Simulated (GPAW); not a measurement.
Crystal: C.

```xyz
8
Lattice="2.5221 0.0000 0.0000 -1.2611 2.1842 0.0000 0.0000 0.0000 8.2371" Properties=species:S:1:pos:R:3 pbc="T T T"
C     1.2611    0.7281    6.9501
C     0.0000    1.4561    1.2870
C     0.0000    1.4561    2.8315
C     1.2610    0.7281    5.4056
C     0.0000    0.0000    7.4649
C     0.0000    0.0000    0.7722
C     0.0000    0.0000    3.3463
C     0.0000    0.0000    4.8908
```

This is a hexagonal form of diamond, not graphite.

- Program: GPAW 26.7.0
- Task: relaxation of cell and atoms
- Functional: SOGGA
- Potentials or basis: PAW data sets generated in the run's folder for this functional
- Cutoff: 800 eV
- Basis: pw
- k mesh: 7 × 7 × 2
- Occupations: fermi-dirac, width 0.05 eV
- Spin: no spin polarisation

At the start: pressure -5.1 GPa; volume 5.67 Å³/atom.

Task: Where does the relaxation end?

Result: Over 7 steps the energy falls by 3.2 meV/atom and the volume is 5.60 Å³/atom (-1.2 %); space group P6_3/mmc (No. 194, to 0.05 Å).

The path:
```
step  energy change (eV)  largest force (eV/Å)  pressure (GPa)  volume (Å³)
   1              0.0000                0.3304           -5.13        45.38
   2             -0.0108                0.0916           -4.74        45.33
   3             -0.0151                0.0660           -4.00        45.26
   4             -0.0186                0.1388           -2.97        45.15
   5             -0.0236                0.1564           -0.89        44.94
   6             -0.0251                0.0754            0.14        44.83
   7             -0.0253                0.0109            0.24        44.82
```

Final structure:
```yaml
crystal:
  lattice:
    - [2.50362, 0.00000, 0.00000]
    - [-1.25181, 2.16820, 0.00000]
    - [0.00000, 0.00000, 8.25724]
  atoms:
    - { symbol: C, position: [0.66667, 0.33333, 0.84449] }
    - { symbol: C, position: [0.33333, 0.66667, 0.15551] }
    - { symbol: C, position: [0.33333, 0.66667, 0.34449] }
    - { symbol: C, position: [0.66667, 0.33333, 0.65551] }
    - { symbol: C, position: [0.00000, 0.00000, 0.90707] }
    - { symbol: C, position: [0.00000, 0.00000, 0.09293] }
    - { symbol: C, position: [0.00000, 0.00000, 0.40707] }
    - { symbol: C, position: [0.00000, 0.00000, 0.59293] }
```

Caveat: the k mesh is coarse; the real-space grid changes only in steps as the cell moves.

Timing: the SOGGA cell relaxation behind this (8 atoms in its input) took 91 s on one thread of Intel Xeon 6975P-C (Granite Rapids). The host was shared, so the time is rough.
